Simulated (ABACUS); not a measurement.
A run of ABACUS 3.10.1 is set up as follows.

Contents of INPUT:

```
INPUT_PARAMETERS
suffix              InRh
calculation         scf
basis_type          pw
pseudo_dir          ./
symmetry            1
dft_functional      pbe
ecutwfc             89
pseudo_rcut         10
nspin               1
nbands              19
ks_solver           dav
smearing_method     fd
smearing_sigma      0.00367493
scf_thr             1e-08
scf_nmax            100
mixing_type         broyden
mixing_beta         0.7
cal_force           1
cal_stress          1
kpar                4
```

File STRU:

```
ATOMIC_SPECIES
In 114.8180 In.upf
Rh 102.9055 Rh.upf

LATTICE_CONSTANT
1.8897261246

LATTICE_VECTORS
3.1960000000 0.0000000000 0.0000000000
0.0000000000 3.1960000000 0.0000000000
0.0000000000 0.0000000000 3.1960000000

ATOMIC_POSITIONS
Direct

In
0.0
1
0.4790100000 0.4943350000 0.4848210000 1 1 1

Rh
0.0
1
-0.0032890000 -0.0131510000 -0.0054420000 1 1 1
```

The input KPT:

```
K_POINTS
0
Gamma
8 8 8 0 0 0
```

Potentials or basis: PseudoDojo NC SR 0.4.1 PBE standard, plane waves.

Launch:

```sh
$ OMP_NUM_THREADS=1 mpirun -np 4 abacus > log
```

Q: What does it give for the band gap on the k mesh?

A: None (metal or under the smearing width).

Q: Predict the pressure.

A: 7.0 GPa.

Forces in eV/Å, atoms in the order of the input:
```
In   0.380 -0.162  0.211
Rh  -0.380  0.162 -0.211
```

Cost: the PBE single point behind this (2 atoms in its input) took 48 s of wall time on 4 MPI ranks of Intel Xeon 6975P-C (Granite Rapids). The host was shared with other jobs, which can slow a run.
